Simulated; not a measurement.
Ge: from pressures at one cell to lattice constants

Space group Fd-3m:1 (No. 227). a = 5.658 Å, b = 5.658 Å, c = 5.658 Å, α = 90.00°, β = 90.00°, γ = 90.00°
| atom | site | symmetry | x | y | z |
| --- | --- | --- | --- | --- | --- |
| Ge | 8a | -43m | 0.5000 | 0.0000 | 0.5000 |

The runs use the primitive cell with vectors (0.000, 2.829, 2.829), (2.829, 0.000, 2.829), (2.829, 2.829, 0.000) Å, to which the k mesh refers.

Structure: COD 9011050, as refined from experiment and not relaxed.

All-electron LAPW, scalar-relativistic.

Sampling and basis: a Γ-centred 10×10×10 k mesh, Fermi–Dirac smearing of 0.05 eV, basis error target 0.25 meV/atom, no spin polarisation.

With PBE, a Birch–Murnaghan fit over five volumes gives V0 = 23.91 Å³/atom, B0 = 58.4 GPa and B0′ = 4.86. At the listed cell (22.64 Å³/atom) the functionals give these pressures:

```
functional  P (GPa)
       PBE     3.65
       LDA    -1.26
    PBEsol     0.66
    r²SCAN     0.72
```

**Question.** Taking the stiffness at this cell, B = B0 + B0′P = 76.1 GPa, to hold for all functionals, estimate each one's zero-pressure volume for this shape.

**Answer.** Murnaghan's form from the cell, V0 = V (1 − B0′P/B)^(−1/B0′), gives LDA 22.28, PBEsol 22.84, r²SCAN 22.86 Å³/atom, against 23.91 for PBE; in length, LDA -2.3 %, PBEsol -1.5 %, r²SCAN -1.5 % from PBE. Each functional's own stiffness differs, by 20 to 30 % at times, and the shifts of volume are uncertain by as much.

**Question.** A second LDA run at V/V(cell) = 1.04 gives -3.59 GPa. Use both LDA points to improve its estimate.

**Answer.** The mean modulus over that step is −ΔP/Δln V = 59 GPa. A Murnaghan curve with the same B0′ through both points has B0 = 71 GPa and V0 = 22.22 Å³/atom, which replaces the first estimate of 22.28.

Timing: 13 timed runs behind this (inputs of 2 atoms) needed 12 to 36 s of wall time each (median 28 s), on one thread of Arm Neoverse V1 (where recorded). Launch command of the longest: `dft run input.yaml --threads 1 --pin off --max-ram 2048MiB --backend cpu --events-out ev --progress --plain --runs-dir out`. Some hosts were shared, and the program was a development build.
